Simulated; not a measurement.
Te2Au:

```xyz
3
Lattice="3.5974 -2.2073 0.0000 3.5974 2.2073 0.0000 -0.0034 0.0000 5.0703" Properties=species:S:1:pos:R:3 pbc="T T T"
Au    0.0000    0.0000    0.0000
Te    2.2326    0.0000    3.6084
Te    4.9587    0.0000    1.4619
```

| Quantity | Value |
| --- | --- |
| Program | unnamed code |
| Task | single point |
| Functional | PBEsol |
| Potentials or basis | all-electron LAPW, scalar-relativistic |
| Cutoff | 289 eV (chosen from the basis error) |
| Basis error allowed | 0.001 eV/atom |
| k mesh | 7 × 7 × 5 |
| Occupations | fermi-dirac, width 0.05 eV |
| Spin | no spin polarisation |

On this cell: pressure -2.4 GPa; largest force 0.128 eV/Å; band gap on the k mesh none (metal or under the smearing width).

The same run follows on a disturbed copy (atoms moved at random, drawn with an rms of 0.05 Å):

```
CELL_PARAMETERS angstrom
3.59735 -2.20730 0.00000
3.59735 2.20730 0.00000
-0.00336 0.00000 5.07030
ATOMIC_POSITIONS crystal
Au 0.00752 0.00842 0.00588
Te 0.30793 0.31221 0.71215
Te 0.68630 0.69557 0.28575
```

Task: What does the disturbed cell give?

Result: The energy (extrapolated to zero smearing) moves by +4.4 meV/atom; pressure -2.1 GPa; largest force 0.358 eV/Å; band gap on the k mesh none (metal or under the smearing width).

Forces in eV/Å, atoms in the order of the input:
```
Au  -0.349  0.043  0.001
Te   0.328 -0.015 -0.144
Te   0.022 -0.028  0.143
```

Stress tensor (GPa, compression positive):
```
-0.30  0.03 -1.17
 0.03 -4.21 -0.05
-1.17 -0.05 -1.64
```

Of two timed runs behind this (PBEsol single point; inputs of 3 atoms), the shorter took 36 s of wall time and the longer 1.8 min, on 2 threads of Intel Xeon Platinum 8259CL (Skylake/Cascade Lake). Launch command: `dft run input.yaml --threads 2 --pin off --max-ram 8192MiB --backend cpu --events-out ev --progress --plain --runs-dir out`. The hosts were shared with other jobs. The program was a development build.
